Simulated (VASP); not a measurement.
A run of VASP 6.6.1 is set up as follows.

Contents of INCAR:

```
SYSTEM = Si
  PREC = Accurate
  ENCUT = 520
  EDIFF = 1E-6
  ISMEAR = 0
  SIGMA = 0.1
  LREAL = .False.
  LASPH = .True.
  NELM = 100
  ALGO = Fast
  ISIF = 2
  LWAVE = .False.
  LCHARG = .False.
  GGA = PE
  NBANDS = 11
```

The input KPOINTS:

```
regular mesh
0
Gamma
  18 18 10
  0 0 0
```

Contents of POSCAR:

```
Si
1.0
    2.3761812634      0.0000000000      0.0000000000
   -1.1880906317      2.0578333381      0.0000000000
    0.0000000000      0.0000000000      4.0622578620
Si
2
Direct
    0.3333333333      0.6666666667      0.2500000000
    0.6666666667      0.3333333333      0.7500000000
```

Potentials or basis: VASP PAW PBE potentials, release 64 (Si).

Command:

```console
$ cat potpaw_PBE.64/Si/POTCAR > POTCAR
$ mpirun -np 1 vasp_std > vasp.out
```

Question: Predict the band gap on the k mesh.

Answer: None (metal or under the smearing width).

Question: What does it give for the pressure?

Answer: 74.6 GPa.

Stress tensor (GPa, compression positive):
```
74.55  0.00  0.00
 0.00 74.55  0.00
 0.00  0.00 74.69
```

Caveat: the pressure on the cell as given is tens of GPa.

The PBE single point behind this (2 atoms in its input) took 30 s on one MPI rank of Intel Xeon Platinum 8488C (Sapphire Rapids). The host was shared with other jobs.
